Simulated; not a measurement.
## Stress against strain in HfO2

```
CELL_PARAMETERS angstrom
0.00000 2.55750 2.55750
2.55750 0.00000 2.55750
2.55750 2.55750 0.00000
ATOMIC_POSITIONS crystal
Hf 0.00000 0.00000 0.00000
O 0.25000 0.25000 0.25000
O 0.75000 0.75000 0.75000
```

Atoms are numbered in the order listed.

The cell is COD entry 9009016, as deposited and not checked against the literature; nothing was relaxed.

No spin–orbit coupling, which matters for the heavy atoms here.

Computed with DFT, PBE, all-electron LAPW, scalar-relativistic.

Numerical set-up: a Γ-centred 9×9×9 k mesh, Fermi–Dirac smearing of 0.01 eV, basis error target 1 meV/atom, no spin polarisation.

The strain is applied along the Cartesian axes of the cell as listed (the other components stay zero). Fractional coordinates are held (clamped ions).

σ is the change of stress from the unstrained cell, whose pressure is -2.46 GPa (positive in compression); in σ tension is positive, so slopes are stress–strain coefficients at that pressure.

Only quantities that a quadratic follows smoothly over the whole series are listed; rougher ones are left out.

```csv
εxx = εyy,σzz (GPa),σxx (GPa)
-0.0300,-6.60,-21.28
-0.0100,-1.89,-6.48
0.0000,0.00,0.00
0.0100,1.62,5.93
0.0200,2.99,11.34
0.0300,4.14,16.28
```

**Question.** Fit the series and read off the stiffness at zero strain.

**Answer.** Least-squares fits y = p0 + p1 x + p2 x² to the rows give σzz (GPa): p1 = 178, p2 = -1400; σxx (GPa): p1 = 625, p2 = -2800. So 2 C12 = 178 GPa and C11 + C12 = 625 GPa.

**Question.** One run, at εxx = εyy = -0.0200, is withheld. Predict its row.

**Answer.** The fits give -4.12, -13.62; the run gave -4.08, -13.56.

Time and hardware: 7 timed runs behind this (inputs of 3 atoms) took 18 to 52 s of wall time each (median 23 s), on one thread of Arm Neoverse V1 or Intel Xeon 6975P-C (Granite Rapids), where recorded. Launch command of the longest: `dft run input.yaml --threads 1 --pin off --max-ram 4096MiB --backend cpu --events-out ev --progress --plain --runs-dir out`. Some hosts were shared, so the times are rough. The program was a development build.
